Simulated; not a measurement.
A relaxation computed with an electronic-structure code, from input to last step.

```yaml
crystal:
  lattice:
    - [5.953784, 0.097328, 0.140605]
    - [0.097328, 5.714679, -0.1243]
    - [0.140605, -0.1243, 6.119699]
  atoms:
    - { symbol: In, position: [0.8908456364, 0.0002567201, 0.5042298441] }
    - { symbol: In, position: [0.2518346798, 0.5547120626, 0.3846185823] }
    - { symbol: P, position: [0.2524548321, 0.2570672902, 0.7800506841] }
    - { symbol: P, position: [0.2610368561, 0.7988878636, 0.8027858012] }
    - { symbol: P, position: [0.7808792013, 0.0625987488, 0.0639630702] }
    - { symbol: P, position: [0.9487103109, 0.5586105203, 0.081016887] }
    - { symbol: P, position: [0.6703284593, 0.3273301484, 0.8185505212] }
    - { symbol: P, position: [0.2587798817, 0.0945991316, 0.2330276886] }
  symmetry: { detect: false }
basis:
  ecutwfc: 420
kpoints:
  mp_grid: { grid: [2, 2, 2], shift: [0.5, 0.5, 0.5] }
hamiltonian:
  xc: pbe
scf:
  occupations: { method: gaussian, width: 0.1 }
  lower_state_search: "off"
output:
  forces: true
  stress: true
  eigenvalues: true
relax:
  adjacent_minimum: "off"
  f_tol: 0.04
  max_steps: 70
  cell: { stress_tol: 0.3 }
```

```bash
dft run input.yaml --threads 2 --pin off --max-ram 5120MiB --backend cpu --events-out ev --progress --plain --runs-dir out
```

Theory: DFT PBE, scalar-relativistic, plane waves, PAW.

Of 18 frames 10 are shown, positions in Å and forces in eV/Å; the SCF threshold varies from step to step. Steps run on the plane waves of an earlier cell, with a Pulay correction in the pressure. The basis is chosen afresh for the last frame, the zero of the energies, and can be on the way; energy and pressure step there, also at an unchanged geometry.

```xyz
8
Lattice="5.9538 0.0973 0.1406 0.0973 5.7147 -0.1243 0.1406 -0.1243 6.1197" Properties=species:S:1:pos:R:3:forces:R:3 pbc="T T T" step=1 free_energy_over_end_meV_per_atom=683.01 pressure_GPa=-7.12
In    5.3748    0.0255    3.2110   -0.2430   -0.0260    0.1580
In    1.6074    3.1467    2.3202    0.2140    0.2060    0.2940
P     1.6378    1.3967    4.7772    0.8640   -0.4660    0.5660
P     1.7448    4.4910    4.8502   -0.6290    0.1340    0.0720
P     4.6643    0.4258    0.4934   -0.5590    0.6860    0.3590
P     5.7142    3.2745    0.5598   -0.0740    0.4370   -1.1960
P     4.1379    1.8341    5.0628   -0.0820   -0.7110    0.5380
P     1.5827    0.5368    1.4507    0.5100   -0.2590   -0.7900
8
Lattice="5.5342 0.0024 0.1815 0.0048 5.2385 -0.0635 0.1777 -0.0555 5.9485" Properties=species:S:1:pos:R:3:forces:R:3 pbc="T T T" step=3 free_energy_over_end_meV_per_atom=337.42 pressure_GPa=-0.94
In    4.9502   -0.0660    3.2186   -0.5470   -0.3080    0.4270
In    1.5249    2.9248    2.3072    0.5100    0.0200   -0.0290
P     1.6359    1.2450    4.7930    0.0830   -0.1470    0.3640
P     1.4771    4.0681    4.7889   -0.0880   -0.3020    0.1430
P     4.1821    0.3473    0.7263   -1.2300   -0.3350    0.2000
P     5.2698    3.1217    0.3623   -0.2430    1.1330   -0.4770
P     3.8506    1.6815    4.9905    0.2270    0.2980   -0.1910
P     1.6534    0.3877    1.2484    1.2880   -0.3590   -0.4380
8
Lattice="5.0949 -0.0810 0.1233 -0.0783 4.9283 0.0291 0.0994 0.0571 6.2847" Properties=species:S:1:pos:R:3:forces:R:3 pbc="T T T" step=5 free_energy_over_end_meV_per_atom=146.05 pressure_GPa=2.69
In    4.3279   -0.1980    3.3940   -0.3250   -0.3320    0.5930
In    1.5285    2.7228    2.4806    0.3130   -0.3470    0.3670
P     1.4290    1.2524    5.0835   -0.3830    0.1530    0.0420
P     1.2249    3.8176    5.0279    0.3320    0.1790    0.2800
P     3.7171    0.2871    0.8527    0.7860   -0.0090   -0.6910
P     4.7559    3.1727    0.3825   -0.7060    0.2650   -0.3270
P     3.5674    1.6269    5.2297    0.8640    0.0320    0.2340
P     1.5900    0.2584    1.2124   -0.8810    0.0600   -0.4990
8
Lattice="4.8419 -0.1468 -0.0541 -0.1428 4.8258 0.1373 -0.0992 0.1858 6.6894" Properties=species:S:1:pos:R:3:forces:R:3 pbc="T T T" step=7 free_energy_over_end_meV_per_atom=39.32 pressure_GPa=1.59
In    3.8166   -0.3846    3.5997    0.0170   -0.0700   -0.1510
In    1.4261    2.6321    2.7528   -0.0830   -0.3460   -0.2160
P     1.1762    1.4413    5.3711   -0.1870    0.0090    0.0980
P     0.9822    3.8818    5.4204   -0.1730    0.3400    0.1340
P     3.6280    0.2487    0.7695    0.1650    0.2600    0.1200
P     4.3712    3.1504    0.2616    0.0790   -0.8720   -0.0610
P     3.4475    1.5901    5.5052    0.0850    0.2160   -0.0410
P     1.3017    0.2962    0.9890    0.0980    0.4620    0.1170
8
Lattice="4.8554 -0.1306 -0.1246 -0.1274 4.8558 0.1958 -0.1754 0.2518 6.7996" Properties=species:S:1:pos:R:3:forces:R:3 pbc="T T T" step=9 free_energy_over_end_meV_per_atom=15.01 pressure_GPa=-0.69
In    3.7086   -0.3934    3.5623    0.0240   -0.0140   -0.1390
In    1.3467    2.5863    2.8183    0.0060   -0.1440   -0.2370
P     1.0939    1.5758    5.4901   -0.0090   -0.0070    0.1240
P     0.8647    4.0525    5.5960   -0.0410    0.0420    0.0190
P     3.7790    0.2774    0.7201    0.0450   -0.0540    0.0950
P     4.3641    3.0701    0.2290   -0.0100    0.0200    0.0950
P     3.4364    1.6748    5.5242   -0.1150    0.1160   -0.0100
P     1.3757    0.4041    0.9846    0.1020    0.0400    0.0540
8
Lattice="4.8331 -0.1517 -0.1805 -0.1470 4.8246 0.2265 -0.2325 0.2850 6.7591" Properties=species:S:1:pos:R:3:forces:R:3 pbc="T T T" step=10 free_energy_over_end_meV_per_atom=8.58 pressure_GPa=0.14
In    3.6370   -0.4033    3.4568    0.0250    0.0160    0.0340
In    1.3137    2.4926    2.7482    0.0040   -0.0170    0.0000
P     1.0134    1.6160    5.4741    0.0060    0.0150    0.0260
P     0.7679    4.0696    5.5892   -0.0360    0.0450   -0.1140
P     3.8056    0.2743    0.6910   -0.0920    0.0900    0.0860
P     4.3176    3.0499    0.2293    0.0700   -0.2210    0.0120
P     3.3459    1.7068    5.4423   -0.0760    0.0340    0.0050
P     1.4099    0.3897    0.9857    0.1000    0.0370   -0.0490
8
Lattice="4.8256 -0.1441 -0.2431 -0.1416 4.8403 0.3463 -0.2994 0.4142 6.7608" Properties=species:S:1:pos:R:3:forces:R:3 pbc="T T T" step=12 free_energy_over_end_meV_per_atom=2.94 pressure_GPa=-0.06
In    3.5148   -0.2582    3.4326   -0.0450   -0.0100    0.0120
In    1.3461    2.4850    2.7500   -0.0370    0.0300    0.0180
P     0.9297    1.7610    5.4902    0.0250    0.0270    0.0030
P     0.6813    4.2180    5.6460    0.0040   -0.0120   -0.0590
P     3.8252    0.2509    0.6616   -0.0880   -0.0440   -0.0200
P     4.3479    3.0386    0.2720    0.0580    0.0040    0.0440
P     3.2429    1.8735    5.4464    0.0540   -0.0030   -0.0140
P     1.4599    0.3756    0.9715    0.0290    0.0080    0.0160
8
Lattice="4.8068 -0.1359 -0.2361 -0.1350 4.8546 0.3695 -0.2931 0.4387 6.7559" Properties=species:S:1:pos:R:3:forces:R:3 pbc="T T T" step=14 free_energy_over_end_meV_per_atom=1.76 pressure_GPa=-0.02
In    3.4531   -0.2619    3.4482   -0.0410   -0.0140    0.0070
In    1.2347    2.5007    2.7744    0.0470    0.0060   -0.0480
P     0.9687    1.8060    5.4952   -0.0650   -0.0450    0.0390
P     0.7196    4.2775    5.6207   -0.0060    0.0050   -0.0150
P     3.7942    0.2279    0.6696    0.0020    0.0090   -0.0600
P     4.3961    3.0695    0.2823    0.0240   -0.0070    0.0360
P     3.2796    1.9142    5.4679    0.0390    0.0140   -0.0340
P     1.4613    0.3733    0.9860   -0.0010    0.0330    0.0750
8
Lattice="4.8008 -0.1413 -0.2310 -0.1405 4.8490 0.3770 -0.2882 0.4469 6.7666" Properties=species:S:1:pos:R:3:forces:R:3 pbc="T T T" step=16 free_energy_over_end_meV_per_atom=0.17 pressure_GPa=0.13
In    3.4378   -0.2571    3.4624    0.0070   -0.0030   -0.0040
In    1.2489    2.5004    2.7757    0.0030   -0.0030    0.0110
P     0.9644    1.8054    5.5111   -0.0280   -0.0350   -0.0130
P     0.7134    4.2753    5.6309    0.0080    0.0350   -0.0090
P     3.7893    0.2225    0.6690    0.0130    0.0010   -0.0110
P     4.3925    3.0571    0.2993   -0.0120   -0.0080    0.0180
P     3.2788    1.9193    5.4808    0.0300    0.0030    0.0110
P     1.4598    0.3765    0.9963   -0.0210    0.0100   -0.0010
8
Lattice="4.7965 -0.1429 -0.2373 -0.1421 4.8424 0.3880 -0.2957 0.4596 6.7976" Properties=species:S:1:pos:R:3:forces:R:3 pbc="T T T" step=18 free_energy_over_end_meV_per_atom=0.00 pressure_GPa=0.01
In    3.4320   -0.2492    3.4684    0.0050   -0.0040    0.0070
In    1.2451    2.4959    2.7953   -0.0060    0.0060   -0.0020
P     0.9510    1.8121    5.5378   -0.0010   -0.0130    0.0090
P     0.7021    4.2838    5.6652    0.0020    0.0130   -0.0010
P     3.7889    0.2209    0.6656    0.0090    0.0010   -0.0300
P     4.3877    3.0481    0.3036    0.0080   -0.0100   -0.0090
P     3.2710    1.9282    5.5079    0.0030    0.0120    0.0230
P     1.4565    0.3814    0.9973   -0.0190   -0.0050    0.0030
```

The run took 37 s on 2 threads of Arm Neoverse V1 (shared host), peak memory 0.41 GiB.

The k mesh is coarse.